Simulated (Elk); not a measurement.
ScF3:

```
Sc F
1.0
     4.01245    0.00000    0.00000
     0.00000    4.01245    0.00000
     0.00000    0.00000    4.01245
Sc F
1 3
Direct
  0.00000 0.00000 0.00000
  0.00000 0.00000 0.50000
  0.00000 0.50000 0.00000
  0.50000 0.00000 0.00000
```

Base run:

* Program: Elk 11.2.3 (patched build)
* Functional: PBEsol
* Potentials or basis: APW+lo
* rgkmax: 8
* k mesh: 7 × 7 × 7
* Occupations: fermi-dirac, width 0.05 eV
* Spin: no spin polarisation

Its results: band gap on the k mesh 6.31 eV, indirect (least direct gap 6.82 eV).

**Question.** The run is repeated on the same cell with these changes: functional from PBEsol to LDA; muffin-tin radii from F 1.6, Sc 1.93 bohr to F 1.64, Sc 1.97 bohr. What comes out?

**Answer.** Band gap on the k mesh 6.22 eV, indirect (least direct gap 6.74 eV).

Not every run made on this cell is shown here.

Wall times with 4 atoms in the input: LDA band structure, 18 s on 4 threads of AMD EPYC 9R45 (Zen 5); PBEsol band structure, 30 s on 8 threads of Arm Neoverse V2. Each time covers all that its run computed. The hosts were shared with other jobs, which can slow a run.
